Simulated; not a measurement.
# YbPd: the effect of fixed moment

Crystal: YbPd.

```
Yb Pd
1.0
     3.44700    0.00000    0.00000
     0.00000    3.44700    0.00000
     0.00000    0.00000    3.44700
Yb Pd
1 1
Direct
  0.50000 0.50000 0.50000
  0.00000 0.00000 0.00000
```

Alike in all runs:

| Property | Result |
| --- | --- |
| Program | unnamed code |
| Task | single point |
| Functional | PBE |
| Potentials or basis | built-in PAW |
| Cutoff | 420 eV (not typed: the program's choice for these potentials) |
| k mesh | 7 × 7 × 7 |
| Occupations | fermi-dirac, width 0.05 eV |

Q: One run gave: energy over the lowest run 284.3 meV/atom; pressure 4.6 GPa. Which fixed moment did it use?
A. 0.2
B. 1
C. 1.5
D. 0
E. 1.2

A: C.

```csv
fixed moment,spin,starting moments,energy over the lowest run (meV/atom),pressure (GPa)
0,"collinear spin, program default start",-,0.0,3.7
0.2,"collinear spin, ferromagnetic start","[0.2, 0.0] μB",2.6,3.8
0.5,"collinear spin, ferromagnetic start","[0.5, 0.0] μB",23.4,4.1
0.8,"collinear spin, ferromagnetic start","[0.8, 0.0] μB",73.3,4.4
1,"collinear spin, ferromagnetic start","[1.0, 0.0] μB",115.2,4.4
1.2,"collinear spin, ferromagnetic start","[1.2, 0.0] μB",164.4,4.3
1.5,"collinear spin, ferromagnetic start","[1.5, 0.0] μB",284.3,4.6
2,"collinear spin, ferromagnetic start","[2.0, 0.0] μB",554.9,5.3
```

Caveats: the total moment is fixed, so each spin has its own Fermi level; the thresholds are loose for stress.

Cost: 8 timed runs behind this (PBE single point; inputs of 2 atoms) took 1.6 to 3.5 s of wall time each (median 2.4 s), on 2 threads of Arm Neoverse V1. Launch command: `dft run input.yaml --threads 2 --pin off --max-ram 5632MiB --backend cpu --events-out ev --progress --plain --runs-dir out`. The hosts were shared, so the times are rough. The program was a development build.
